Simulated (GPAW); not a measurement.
# CsAu (Pm-3m) in GPAW: further runs, part 2 of 2

GPAW 26.7.0. The steps go on from the part before.

### Step 5. Band structure, PBEsol+U

run.py reads:

```python
from ase import Atoms
from ase.dft.bandgap import bandgap
from ase.io import write
from ase.units import GPa
from gpaw import GPAW, PW, setup_paths

setup_paths.insert(0, '.')

atoms = Atoms(['Au', 'Cs'],
              cell=[[4.258, 0.0, 0.0],
                    [0.0, 4.258, 0.0],
                    [0.0, 0.0, 4.258]],
              scaled_positions=[[0.0, 0.0, 0.0],
                                [0.5, 0.5, 0.5]],
              pbc=True)

calc = GPAW(mode=PW(600),
            xc='PBEsol',
            kpts={'size': (6, 6, 6), 'gamma': True},
            occupations={'name': 'fermi-dirac', 'width': 0.05},
            setups={'Au': ':d,3.0'},
            nbands=20,
            convergence={'density': 1e-05, 'energy': 1e-05},
            maxiter=150,
            txt='gpaw.txt')
atoms.calc = calc
energy = atoms.get_potential_energy()
forces = atoms.get_forces()
stress = atoms.get_stress()
calc.write('gs.gpw')
write('result.traj', atoms)
print(f'Energy: {energy:.6f} eV')
print('Forces (eV/A):')
print(forces.round(4))
print('Stress (GPa):', (stress / GPa).round(3))
print('Fermi level:', round(calc.get_fermi_level(), 4), 'eV')
print(f'Gap: {bandgap(calc)[0]:.4f} eV, direct: {bandgap(calc, direct=True)[0]:.4f} eV')

path = atoms.cell.bandpath('GXMGRX,MR', npoints=100, eps=1e-4)
bs_calc = calc.fixed_density(kpts=path, symmetry='off', nbands=35,
                             convergence={'bands': 'CBM+6.0', 'eigenstates': 1e-6}, txt='bands.txt')
bs = bs_calc.band_structure()
bs.write('bs.json')
print(f'Gap on the path: {bandgap(bs_calc)[0]:.4f} eV')
```

Potentials or basis: PAW data sets generated in the run's folder for this functional, pw.

Command:

```bash
$ gpaw-setup -f PBEsol Au Cs
$ OMP_NUM_THREADS=1 python run.py
```

gpaw.txt:

```text
__  _  _
 | _ |_)|_||  |
 |__||  | ||/\| - 26.7.0

Input parameters:
  mode=PW(ecut=600.0),
  convergence={'density': 1e-05, 'energy': 1e-05},
  kpts=MonkhorstPack(size=(6, 6, 6), gamma=True),
  maxiter=150,
  nbands=20,
  occupations=Occupations(name='fermi-dirac', width=0.05),
  setups={'Au': ':d,3.0'},
  xc=XC(name='PBEsol')

Diagonalizing LCAO Hamiltonian
Converting LCAO to pw mode
    .---------.
   /|         |
  / |         |
 *  |         |
 |  |  Cs     |
 |  .---------.
 | /         /
 |/         /
 Au--------*

Atoms  # Å, Bohr magnetons
|   | symbol |        x |        y |        z |    initial magnetic moments |
|---|--------|----------|----------|----------|-----------------------------|
| 0 |     Au | 0.000000 | 0.000000 | 0.000000 | ( 0.0000,  0.0000,  0.0000) |
| 1 |     Cs | 2.129000 | 2.129000 | 2.129000 | ( 0.0000,  0.0000,  0.0000) |

Unit cell  # Å
| periodic |        x |        y |        z |  lengths |    angles |
[... 212 lines left out ...]
  Zero:             -0.097043
  External:          0.000000
  Xc:               -5.614447
  Entropy:          -0.000030
  Spinorbit:         0.000000
  ----------------------------
  Free energy:      -4.861185
  Extrapolated:     -4.861170

dipole moment: (-14.581984, -14.581984, -14.581984)  # |e|*Ang

Fermi level: 4.804
Eigenvalues  # (at kpt = [0.000, 0.000, 0.000])
| band index |      eig [eV] | occ [0-2] |
|------------|---------------|-----------|
|          0 |       -17.287 |     2.000 |
|        ... |               |           |
|          2 |        -3.850 |     2.000 |
|          3 |        -3.850 |     2.000 |
|          4 |         0.914 |     2.000 |
|          5 |         0.914 |     2.000 |
|          6 |         1.263 |     2.000 |
|          7 |         1.263 |     2.000 |
[... 8 lines left out ...]
|         16 |        12.378 |     0.000 |
|         17 |        12.378 |     0.000 |
|        ... |               |           |
|         19 |        16.271 |     0.000 |

Gap: 0.589 eV
Transition (v -> c):
  (s=0, k=19, n=9, [0.50, 0.50, 0.50]) -> (s=0, k=10, n=10, [0.50, 0.00, 0.00])
Direct/indirect transitions are different
Direct gap: 1.236 eV
Transition at: (s=0, k=19, n=9, [0.50, 0.50, 0.50])

Forces  # eV/Ang
|       x |       y |       z |
|---------|---------|---------|
| 0.00000 | 0.00000 | 0.00000 |  # Au   0
| 0.00000 | 0.00000 | 0.00000 |  # Cs   1

Stress tensor  # eV/Ang^3
|        x |        y |        z |
|----------|----------|----------|
| 0.002978 | 0.000000 | 0.000000 |
| 0.000000 | 0.002978 | 0.000000 |
| 0.000000 | 0.000000 | 0.002978 |

# Writing to gs.gpw (mode='')
```

stdout:

```text
Energy: -4.861170 eV
Forces (eV/A):
[[0. 0. 0.]
 [0. 0. 0.]]
Stress (GPa): [0.477 0.477 0.477 0.    0.    0.   ]
Fermi level: 4.8041 eV
Gap: 0.5891 eV, direct: 1.2357 eV
Gap on the path: 0.5891 eV
```

bands.txt:

```text
Diagonalizing LCAO Hamiltonian
Converting LCAO to pw mode
convergence criteria:
- Maximum integral of absolute [eigenst]ate change: 1e-06 eV^2 / valence electron
maximum number of iterations: 150

SCF iterations
|iter     | |      energy | eigst |  dens |
[... 106 lines left out ...]
         [0.5       , 0.5       , 0.19230769],
         [0.5       , 0.5       , 0.23076923],
         [0.5       , 0.5       , 0.26923077],
         [0.5       , 0.5       , 0.30769231],
         [0.5       , 0.5       , 0.34615385],
         [0.5       , 0.5       , 0.38461538],
         [0.5       , 0.5       , 0.42307692],
         [0.5       , 0.5       , 0.46153846],
         [0.5       , 0.5       , 0.5       ]])),
  maxiter=150,
  nbands=35,
  occupations=Occupations(name='fermi-dirac', width=0.05),
  setups={'Au': ':d,3.0'},
  symmetry=Symmetry(point_group=False, time_reversal=False),
  xc=XC(name='PBEsol')
```

Wall time 91 s (1 thread of Arm Neoverse V1, shared host); peak memory 0.38 GiB.

Results:

| Quantity | Value |
| --- | --- |
| Free energy | -4.8612 eV |
| Pressure | -0.5 GPa |
| Band gap on the k mesh | 0.59 eV, indirect (least direct gap 1.24 eV) |
| Band gap along the path | 0.59 eV, indirect (least direct gap 1.24 eV) |

Levels at the corners of the path, in eV from the valence-band top:
```
point  band 8  band 9  band 10  band 11  band 12  band 13
    Γ   -3.27   -3.27    -3.23     3.53     3.53     6.33
    X   -3.24   -3.24    -1.06     0.59     3.59     4.16
    M   -3.41   -3.07    -1.48     3.26     3.26     3.97
    Γ   -3.27   -3.27    -3.23     3.53     3.53     6.33
    R   -3.06   -3.06     0.00     1.24     1.24     1.24
    X   -3.24   -3.24    -1.06     0.59     3.59     4.16
    M   -3.41   -3.07    -1.48     3.26     3.26     3.97
    R   -3.06   -3.06     0.00     1.24     1.24     1.24
```

Caveat: with these Cu and Au data sets, volumes or pressures lay over 1.5 % or 2 GPa off other programs in two to four cells of ten; spin-orbit coupling is left out, which moves the levels of the heavy elements; the U is typed as a test and isn't derived for this compound.

### Step 6. Overview

```csv
level,U,gap on the mesh (eV),pressure (GPa)
PBEsol,-,0.83,-0.7
PBEsol+U,Au d U = 1 eV,0.75,-0.6
PBEsol+U,Au d U = 2 eV,0.67,-0.6
PBEsol+U,Au d U = 3 eV,0.59,-0.5
```

Alike in all rows: task band structure; potentials or basis PAW data sets generated in the run's folder for this functional, pw; no spin polarisation; cell as given; k mesh 6 × 6 × 6; cutoff (eV) 600; smearing fermi-dirac 0.05 eV.

On the cell as given the gap runs from 0.59 eV (PBEsol+U) to 0.83 eV (PBEsol).

Caveats: with these Cu and Au data sets, volumes or pressures lay over 1.5 % or 2 GPa off other programs in two to four cells of ten; spin-orbit coupling is left out, which moves the levels of the heavy elements; the U is typed as a test and isn't derived for this compound (some runs).

Total energies depend on the potentials used, so only differences within one code and one set of settings carry meaning.
